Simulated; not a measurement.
**Several inputs for NaF with Rb replacing Na**

Cell: a supercell of NaF (rock salt type, Fm-3m) built from a computed structure from the Materials Project (it need not be an observed phase), with all atoms left at the host's positions.

Space group Fm-3m (No. 225); a = 13.7154 Å.

```
site  Wyckoff  site symmetry       x       y       z
  Rb       4a           m-3m  0.0000  0.0000  0.0000
 Na2      48h           m.m2  0.1667  0.1667  0.0000
 Na5      32f            .3m  0.3333  0.1667  0.1667
Na15      24e           4m.m  0.5000  0.5000  0.3333
 F28      32f            .3m  0.1667  0.1667  0.1667
 F30      24e           4m.m  0.5000  0.5000  0.1667
 F32      48i           m.m2  0.5000  0.3333  0.3333
 F41       4b           m-3m  0.5000  0.5000  0.5000
```

One atom of each set is listed; the run and its k-mesh use a cell of 54 atoms with edges of 9.70, 9.70, 9.70 Å.

Reference run. The numbers come from a DFT calculation (PBE, plane waves and PAW, scalar-relativistic, 420 eV cutoff, Γ-centred 3×3×3 k-points, Fermi–Dirac smearing 0.01 eV).

It gives V_zz (10²¹ V/m²) F30 -3.20 (η 0.00), among others. Each of these runs changes the input as listed (caps on SCF iterations aside):

A. basis.xc_grid: not typed → 2
B. basis.ecutrho_ratio: not typed → 1

Task: Which of these changes matter for the gradients?

Result: 

```json
{"run": "A", "F30 V_zz (η)": "-3.20 (0.00)", "largest change of a gradient tensor, all atoms": "0.00", "note": "converged"}
{"run": "B", "F30 V_zz (η)": "-2.60 (0.00)", "largest change of a gradient tensor, all atoms": "0.59", "note": "converged; cutoff below the recommended one"}
```

Run B moves them most, on F30 (V_zz from -3.20 to -2.60). Run B holds a density cutoff far too low, so its numbers aren't properties of the crystal.

On the reference run: The defect repeats with the cell of 54 atoms, so it feels its images: sites between two images don't show the values beside a lone defect, and zeros or small values of η there can come from the images' arrangement. Without spin–orbit coupling (the program notes it for Rb) the gradients can shift by some per cent, and by up to a factor of two, as the program warns. The cell keeps the host's lattice, where the PBE pressure is 8 GPa. The neighbours have not yet relaxed around the defect (largest force 2.5 eV/Å), so a real crystal will differ.

Time and hardware: 3 timed runs behind this (inputs of 54 atoms) took 1.9 to 2.5 min of wall time each, on one thread of Arm Neoverse V1. Launch command: `dft run input.yaml --threads 1 --pin off --max-ram 3072MiB --backend cpu --events-out ev --progress --plain --runs-dir out`. The machines were shared, and the program was a development build.
